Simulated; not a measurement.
# Equilibrium volume of NbRu by functional

```
CELL_PARAMETERS angstrom
3.18400 0.00000 0.00000
0.00000 3.18400 0.00000
0.00000 0.00000 3.18400
ATOMIC_POSITIONS crystal
Nb 0.00000 0.00000 0.00000
Ru 0.50000 0.50000 0.50000
```

Conventional cell: a = 3.184 Å, b = 3.184 Å, c = 3.184 Å, α = 90.00°, β = 90.00°, γ = 90.00°. Nb (atom 1) is surrounded by 8 Ru at 2.76 Å. Ru (atom 2) has 8 Nb at 2.76 Å as nearest neighbours.

The cell is COD entry 1523398, as deposited and not checked against the literature; nothing was relaxed.

Spin polarisation is left out, and whether a magnetic state lies lower isn't shown here.

All-electron LAPW, scalar-relativistic.

Settings: a Γ-centred 11×11×11 k mesh, Fermi–Dirac smearing of 0.03 eV, basis error target 0.25 meV/atom, no spin polarisation.

With PBE, a Birch–Murnaghan fit over five volumes gives V0 = 15.97 Å³/atom, B0 = 233.9 GPa and B0′ = 4.40. At the listed cell (16.14 Å³/atom) the functionals give these pressures:

```tsv
functional	P (GPa)
PBE	-2.40
LDA	-14.43
PBEsol	-9.95
r²SCAN	-5.66
```

Problem. Taking the stiffness at this cell, B = B0 + B0′P = 223.4 GPa, to hold for all functionals, estimate each one's zero-pressure volume for this shape.

Solution. Murnaghan's form from the cell, V0 = V (1 − B0′P/B)^(−1/B0′), gives LDA 15.25, PBEsol 15.50, r²SCAN 15.76 Å³/atom, against 15.97 for PBE; in length, LDA -1.5 %, PBEsol -1.0 %, r²SCAN -0.5 % from PBE. Each functional's own stiffness differs, by 20 to 30 % at times, and the shifts of volume are uncertain by as much.

Problem. A second r²SCAN run at V/V(cell) = 1.04 gives -13.72 GPa. Use both r²SCAN points to improve its estimate.

Solution. The mean modulus over that step is −ΔP/Δln V = 206 GPa. A Murnaghan curve with the same B0′ through both points has B0 = 249 GPa and V0 = 15.76 Å³/atom, which confirms the first estimate of 15.76.

Cost: 9 timed runs behind this (inputs of 2 atoms) needed 16 to 43 s of wall time each (median 25 s), on one thread of Arm Neoverse V2 (where recorded). Launch command of the longest: `dft run input.yaml --threads 1 --pin off --max-ram 2048MiB --backend cpu --events-out ev --progress --plain --runs-dir out`. Some hosts were shared, and the program was a development build.
